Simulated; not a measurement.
The system is FeI2.

```
I Fe
1.0
     4.04000    0.00000    0.00000
    -2.02000    3.49874    0.00000
     0.00000    0.00000    6.75000
I Fe
2 1
Direct
  0.66667 0.33333 0.75000
  0.33333 0.66667 0.25000
  0.00000 0.00000 0.00000
```

```yaml
Program: an electronic-structure code
Task: relaxation of cell and atoms
Functional: BLYP
Potentials_or_basis: built-in PAW
Cutoff: "420 eV (not typed: the program's choice for these potentials)"
k_mesh: 8 × 8 × 4
Occupations: fermi-dirac, width 0.05 eV
Spin: collinear spin, ferromagnetic start
Starting_moments: "[0.0, 0.0, 3.0] μB"
```

At the start: volume 31.80 Å³/atom.

Question: How do energy, volume and symmetry change on relaxing?

Answer: It ends after 22 steps and the volume is 48.72 Å³/atom (+53.2 %); space group P-3m1 (No. 164, to 0.05 Å); moment 4.00 μB per cell.

Step by step:
```tsv
step	energy change (eV)	largest force (eV/Å)	volume (Å³)
1	0.0000	0.3720	95.41
2	-0.0909	0.3586	105.22
3	-0.1253	0.0966	107.12
4	-0.1406	0.0406	113.50
5	-0.1421	0.0068	113.36
6	-0.1540	0.0080	113.36
7	-0.1626	0.0004	118.03
8	-0.1676	0.0001	122.96
9	-0.1677	0.0014	124.88
10	-0.1676	0.0005	125.12
11	-0.1730	0.0002	125.12
12	-0.1755	0.0020	128.47
13	-0.1774	0.0247	133.46
14	-0.1775	0.0066	135.31
15	-0.1773	0.0005	136.05
16	-0.1807	0.0009	136.05
17	-0.1815	0.0002	138.45
18	-0.1821	0.0090	142.13
19	-0.1815	0.0168	147.08
20	-0.1820	0.0073	145.72
21	-0.1819	0.0001	146.16
22	-0.1842	0.0001	146.16
```

Final structure:
```
I Fe
1.0
     4.17061    0.00000    0.00000
    -2.08530    3.61185    0.00000
     0.00000    0.00000    9.70268
I Fe
2 1
Direct
  0.66667 0.33333 0.83289
  0.33333 0.66667 0.16711
  0.00000 0.00000 0.00000
```

Caveat: the volume moved by over 15 %; the plane-wave basis is chosen anew once the cell has moved, so the energies of steps on either side of that aren't comparable; this functional lacks dispersion, which binds the layers, so the pressure and a relaxed spacing across them are unreliable, and here the layers came unbound; the volume moved by +53 % from the deposited cell, more than functionals usually miss; the PAW data sets come from PBE, with cores solved anew for the run's functional, which leaves a small shift of forces and pressure.

Cost: the BLYP cell relaxation behind this (3 atoms in its input) needed 2.1 min (wall time) on 2 threads of Intel Xeon Platinum 8488C (Sapphire Rapids), with a peak memory of 0.67 GiB. Launch command: `dft run input.yaml --threads 2 --pin off --max-ram 5632MiB --backend cpu --events-out ev --progress --plain --runs-dir out`. The host was shared with other jobs. The program was a development build.
